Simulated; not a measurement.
## Settings compared: YOF

Input:

```yaml
crystal:
  lattice:
    - [3.795838, 0.0, 0.0]
    - [-1.897919, 3.287294, 0.0]
    - [-1.897919, 1.095765, 6.294743]
  atoms:
    - { symbol: "Y", position: [0.2412, 0.7588, 0.7236] }
    - { symbol: "Y", position: [0.7588, 0.2412, 0.2764] }
    - { symbol: F, position: [0.372, 0.628, 0.116] }
    - { symbol: F, position: [0.628, 0.372, 0.884] }
    - { symbol: O, position: [0.117, 0.883, 0.351] }
    - { symbol: O, position: [0.883, 0.117, 0.649] }
  symmetry: { tolerance: 0.0003 }
kpoints:
  mp_grid: { grid: [6, 6, 6], shift: [0, 0, 0] }
magnetization:
  spin_polarized: false
scf:
  occupations: { method: fermi_dirac }
hamiltonian:
  pseudopotentials: { kind: paw }
  xc: pbe
basis:
  ecutwfc: 420
output:
  forces: true
  stress: true
  eigenvalues: true
relax:
  max_steps: 40
  cell: {}
```

Launch command:

```bash
dft run input.yaml --threads 1 --pin off --max-ram 2560MiB --backend cpu --events-out ev --progress --plain --runs-dir out
```

Origin of the cell: a database entry, scaled a little.

The smearing width isn't typed, so it takes its default of 0.1 eV.

Output of this run (shortened):

```
SCF iter   1: F=—  HF=-10461.553823 eV  Δρ=1.74e-3  dr2=2.93e-3
SCF iter   2: F=—  HF=-10461.553107 eV  Δρ=1.03e-3  dr2=6.20e-4
SCF iter   3: F=—  HF=-10461.553226 eV  Δρ=3.89e-4  dr2=2.01e-4
SCF iter   4: F=—  HF=-10461.553246 eV  Δρ=1.29e-4  dr2=8.90e-6
SCF iter   5: F=—  HF=-10461.553124 eV  Δρ=6.57e-5  dr2=2.38e-6
SCF iter   6: F=—  HF=-10461.553125 eV  Δρ=1.71e-5  dr2=2.17e-7
SCF iter   7: F=-10461.553125 eV  HF=-10461.553125 eV  Δρ=4.07e-6  dr2=1.78e-8
relax step   1: F+E_penalty+E_count = -10461.553125 eV  Δ(F+E_penalty+E_count) = +0.000e0 eV  max|allowed force component| = 1.001e0 eV/Å  Δτ_max = 0.0000 Å  P = +3.480 GPa  Ω = 78.546 Å³  (7 […]
relax step   2: F+E_penalty+E_count = -10461.538371 eV  Δ(F+E_penalty+E_count) = +1.475e-2 eV  max|allowed force component| = 1.056e0 eV/Å  Δτ_max = 0.1627 Å  P = -1.517 GPa  Ω = 80.939 Å³  e […]
relax step   3: F+E_penalty+E_count = -10461.665873 eV  Δ(F+E_penalty+E_count) = -1.127e-1 eV  max|allowed force component| = 1.341e-1 eV/Å  Δτ_max = 0.0813 Å  P = +0.052 GPa  Ω = 80.325 Å³ […]
relax step   4: F+E_penalty+E_count = -10461.668017 eV  Δ(F+E_penalty+E_count) = -2.144e-3 eV  max|allowed force component| = 7.672e-2 eV/Å  Δτ_max = 0.0092 Å  P = -0.148 GPa  Ω = 80.415 Å³ […]
relax step   5: F+E_penalty+E_count = -10461.668625 eV  Δ(F+E_penalty+E_count) = -6.079e-4 eV  max|allowed force component| = 1.245e-2 eV/Å  Δτ_max = 0.0029 Å  P = +0.074 GPa  Ω = 80.326 Å³ […]
relax step   6: F+E_penalty+E_count = -10461.668508 eV  Δ(F+E_penalty+E_count) = +1.170e-4 eV  max|allowed force component| = 1.535e-3 eV/Å  Δτ_max = 0.0012 Å  P = -0.005 GPa  Ω = 80.368 Å³ […]
relax step   7: F+E_penalty+E_count = -10461.676415 eV  Δ(F+E_penalty+E_count) = -7.907e-3 eV  max|allowed force component| = 1.510e-3 eV/Å  Δτ_max = 0.0000 Å  P = +0.178 GPa  Ω = 80.368 Å³  stress off target by 1.99e-1 GPa […]
relax step   8: F+E_penalty+E_count = -10461.676152 eV  Δ(F+E_penalty+E_count) = +2.626e-4 eV  max|allowed force component| = 2.885e-3 eV/Å  Δτ_max = 0.0004 Å  P = +0.020 GPa  Ω = 80.458 Å³ […]
relax step   9: F+E_penalty+E_count = -10461.676560 eV  Δ(F+E_penalty+E_count) = -4.082e-4 eV  max|allowed force component| = 2.947e-3 eV/Å  Δτ_max = 0.0000 Å  P = +0.024 GPa  Ω = 80.458 Å³  stress off target by 4.18e-2 GPa […]
SCF 9 converged in 7 iterations: F = -10461.676560 eV  dr2 = 6.61e-13
basis re-selected at this cell: Δ(F+E_penalty+E_count) = -4.082e-4 eV, ΔP = +0.004 GPa vs the last step (what re-selecting the basis moved, of the pressure what is left beyond the Pulay corre […]
SCF converged after 7 iterations
Free energy (F): -10461.676560 eV
Harris-Foulkes:  -10461.676560 eV  (|F-HF|=1.82e-12)
Internal energy: -10461.676560 eV  (E = F + TS)
E sigma→0 (E₀):  -10461.676560 eV
Fermi energy:    10.487705 eV
--- Per-component energies (eV) ---
  E_band       = -219.690789
  E_kinetic    = 1378.381270
  E_local      = -2770.095162  (includes V_loc(G=0)·N_el)
  E_nonlocal   = 341.288252
  E_hartree    = 969.114774
  E_xc         = -658.884578
  E_vxc        = -797.599885  (∫ρ·V_xc dr)
  E_paw        = -6367.858773  (= ΣΔE_a)
  E_vpaw       = -309.903833  (= ΣTr[D̂ρ^β])
  E_aug_tail   = 0.009019  (compensation charges beyond the density's cutoff)
  E_ewald      = -3353.631361
  E_smearing   = -0.000000  (= −TS)
  Σ components = -10461.676560   (vs F -10461.676560, Δ=0.00e0)
--- Forces (eV/Å), atoms counted from 1 ---
  atom   1  Y      0.000000    -0.000000    -0.002947
  atom   2  Y      0.000000     0.000000     0.002947
  atom   3  F      0.000000     0.000000     0.001951
  atom   4  F      0.000000    -0.000000    -0.001951
  atom   5  O      0.000000     0.000000     0.000914
  atom   6  O      0.000000    -0.000000    -0.000914
  max |Σ_I F_I| component: 1.85e-17 eV/Å
--- Stress (GPa, compression-positive) ---
        0.014725       0.000000      -0.000000
        0.000000       0.014725       0.000000
        0.000000       0.000000       0.041778
  P = ⅓ Tr σ = 0.0237 GPa (0.237 kbar)
--- Relaxed structure (7 steps of the walk, 6 accepted, 2 SCFs on fresh bases) ---
  F+E_penalty+E_count = -10461.676560 eV   max|allowed force component| = 2.947e-3 eV/Å   (the final SCF, on the basis selected at the relaxed cell)
  cell:  # Å, volume = 80.4580 Å³
    - [3.819664, 0.0, 0.0]
    - [-1.909832, 3.307926, -8.758e-8]
    - [-1.909832, 1.102642, 6.367782]
  atoms:
    - { symbol: Y, position: [0.240840, 0.759160, 0.722519] }
    - { symbol: Y, position: [0.759160, 0.240840, 0.277481] }
    - { symbol: F, position: [0.370053, 0.629947, 0.110160] }
    - { symbol: F, position: [0.629947, 0.370053, 0.889840] }
    - { symbol: O, position: [0.121786, 0.878214, 0.365359] }
    - { symbol: O, position: [0.878214, 0.121786, 0.634641] }
```

The same input was run again with these changes:

1. `scf.lower_state_search` default → "off"
2. `scf.eigensolver.kind` default → davidson; `basis.precision` default → f64; `hamiltonian.xc` pbe → revpbe
3. `scf.eigensolver.kind` default → davidson
4. `relax.max_steps` 40 → 1; `scf.max_iter` default → 100

```csv
run,end,SCF iterations,volume (Å³/atom),max force component (eV/Å),moment (μB),ΔE(σ→0) (meV/atom)
base,converged,58,13.41,0.003,–,0
1,converged,58,13.41,0.003,–,0.00
2,converged,72,13.75,0.001,–,–
3,converged,58,13.41,0.003,–,0.00
4,relaxation steps ran out,9,–,–,–,–
```

Energies are compared only where functional, datasets, charge and starting cell are the same.

Caveats of the base run: the relaxation held the start's symmetry, so the end may be a saddle point.

Run 2: forces of this functional can be a tenth off on datasets made under PBE.

Time of the base run: 44 s on 1 thread of Intel(R) Xeon(R) Platinum 8375C CPU @ 2.90GHz (Ice Lake) (shared host), peak memory 0.42 GiB, from the program's own first density.
